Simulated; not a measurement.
Crystal: CrB2.

```
Cr B
1.0
     2.97000    0.00000    0.00000
    -1.48500    2.57210    0.00000
     0.00000    0.00000    3.07000
Cr B
1 2
Direct
  0.00000 0.00000 0.00000
  0.66667 0.33333 0.50000
  0.33333 0.66667 0.50000
```

Base run:

```yaml
Program: an electronic-structure code
Functional: PBEsol
Potentials_or_basis: built-in PAW
Cutoff: 420 eV
Density_cutoff: 1680 eV
k_mesh: 10 × 10 × 9
Occupations: fermi-dirac, width 0.05 eV
Spin: collinear spin, ferromagnetic start
Starting_moments: "[3.0, 0.0, 0.0] μB"
Hubbard_terms: Cr d U = 1 eV
```

Its results: band gap on the k mesh none (metal or under the smearing width); pressure -4.1 GPa; net moment 1.88 μB per cell; site moments Cr +1.82; B -0.04 μB.

Question: After a change of settings the same cell gave: band gap on the k mesh none (metal or under the smearing width); pressure -11.3 GPa; net moment 1.15 μB per cell; site moments Cr +1.08; B -0.01 μB. Which change was it?
A. hubbard terms from Cr d U = 1 eV to Cr d U = 8 eV
B. functional from PBEsol to r2SCAN; cutoff from 420 eV to 500 eV; density cutoff from 1680 eV to 2000 eV; hubbard terms from Cr d U = 1 eV to none; hubbard projectors from ortho-atomic (the default) to none
C. hubbard terms from Cr d U = 1 eV to none; hubbard projectors from ortho-atomic (the default) to none
D. functional from PBEsol to LDA; hubbard terms from Cr d U = 1 eV to none; hubbard projectors from ortho-atomic (the default) to none

Answer: C.

Caveats: a cell with one magnetic atom can't hold antiferromagnetic order, which such compounds often take; the PAW data sets come from PBE, with cores solved anew for the run's functional, which leaves a small shift of forces and pressure; the magnetic or orbital state may not be the lowest (some runs); the U is typed as a test and isn't derived for this compound (some runs).

Not every run made on this cell is shown here.

Timing: 10 timed runs behind this (inputs of 3 atoms) took 1.7 to 70 s of wall time each (median 8.8 s), on 2 threads of AMD EPYC 9R45 (Zen 5) or Arm Neoverse V2. For example: LDA band structure, 1.7 s; r2SCAN band structure, 8.9 s. Launch command: `dft run input.yaml --threads 2 --pin off --max-ram 5632MiB --backend cpu --events-out ev --progress --plain --runs-dir out`. This isn't a like-for-like benchmark. The hosts were shared, so the times are rough. The program was a development build.
